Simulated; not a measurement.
Wanted: the native input for a run.

```
Task                : single point
Functional          : PBE
Potentials or basis : built-in PAW
Cutoff              : 420 eV (not typed: the program's choice for these potentials)
k mesh              : 7 × 7 × 7
Occupations         : fermi-dirac, width 0.05 eV
Spin                : no spin polarisation
```

In2Au:

```
Au In
1.0
     0.00000    3.25100    3.25100
     3.25100    0.00000    3.25100
     3.25100    3.25100    0.00000
Au In
1 2
Direct
  0.00389 0.00091 0.00523
  0.74586 0.76692 0.74281
  0.24729 0.24960 0.23844
```

The cell isn't the ideal one: atoms moved at random, drawn with an rms of 0.05 Å.

These files were run (other wordings do the same):

input.yaml

```yaml
crystal:
  lattice:
    - [0.0, 3.251, 3.251]
    - [3.251, 0.0, 3.251]
    - [3.251, 3.251, 0.0]
  atoms:
    - { symbol: Au, position: [0.003891, 0.000907, 0.005231] }
    - { symbol: In, position: [0.745864, 0.766923, 0.742808] }
    - { symbol: In, position: [0.247291, 0.249602, 0.238435] }
hamiltonian:
  xc: pbe
  pseudopotentials: { kind: paw }
kpoints:
  mp_grid: { grid: [7, 7, 7] }
scf:
  occupations: { method: fermi_dirac, width: 0.05 }
output:
  forces: true
  stress: true
  eigenvalues: true
```

Potentials or basis: built-in PAW.

Command:

```bash
$ dft run input.yaml --threads 2 --pin off --max-ram 5120MiB --backend cpu --events-out ev --progress --plain --runs-dir out
```

It gave:

```yaml
Pressure: 6.4 GPa
Largest_force: 0.547 eV/Å
Band_gap_on_the_k_mesh: none (metal or under the smearing width)
```

Run time: 11 s on 2 threads of AMD EPYC 7B13 (Zen 3), with other jobs on the host, peak memory 0.62 GiB.
